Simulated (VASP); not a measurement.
AlIr: single point with PBE

The system is AlIr.

```
CELL_PARAMETERS angstrom
2.95534 0.00000 0.00000
0.00000 2.95534 0.00000
0.00000 0.00000 2.95534
ATOMIC_POSITIONS crystal
Al 0.00000 0.00000 0.00000
Ir 0.50000 0.50000 0.50000
```

The cell comes from a database or a generator and needn't be the stable form of this composition.

The cell isn't the ideal one: equal strain along all axes, cell held, atoms relaxed: -2.0 %.

```
Program             : VASP 6.6.1
Task                : single point
Functional          : PBE
Potentials or basis : VASP PAW PBE potentials, release 64 (Al, Ir)
Cutoff              : 520 eV
k mesh              : 14 × 14 × 14
Occupations         : gaussian, width 0.1 eV
Spin                : no spin polarisation
```

The pressure is 16.3 GPa and the band gap on the k mesh is none (metal or under the smearing width).

Levels at points of the mesh, in eV from the Fermi level:
| k point | band 4 | band 5 | band 6 | band 7 | band 8 | band 9 |
| --- | --- | --- | --- | --- | --- | --- |
| (0.00, 0.00, 0.00) | -1.96 | -1.96 | -1.96 | 4.27 | 4.27 | 4.27 |
| (0.50, 0.00, 0.00) | -4.00 | -4.00 | -1.66 | 0.23 | 5.75 | 9.19 |
| (0.50, 0.50, 0.00) | -3.54 | -3.49 | -3.49 | -0.30 | 2.32 | 5.39 |
| (0.50, 0.50, 0.50) | -0.19 | -0.19 | 1.11 | 1.91 | 1.91 | 1.91 |

It took 18 s on 1 thread of Intel(R) Xeon(R) Platinum 8259CL CPU @ 2.50GHz (Skylake/Cascade Lake) (shared host), peak memory 0.17 GiB.

Caveat: so large a pressure means that the cell lies far from this level's equilibrium, or that cutoff or potentials fall short. Spin-orbit coupling is left out, which matters for the levels of Ir.
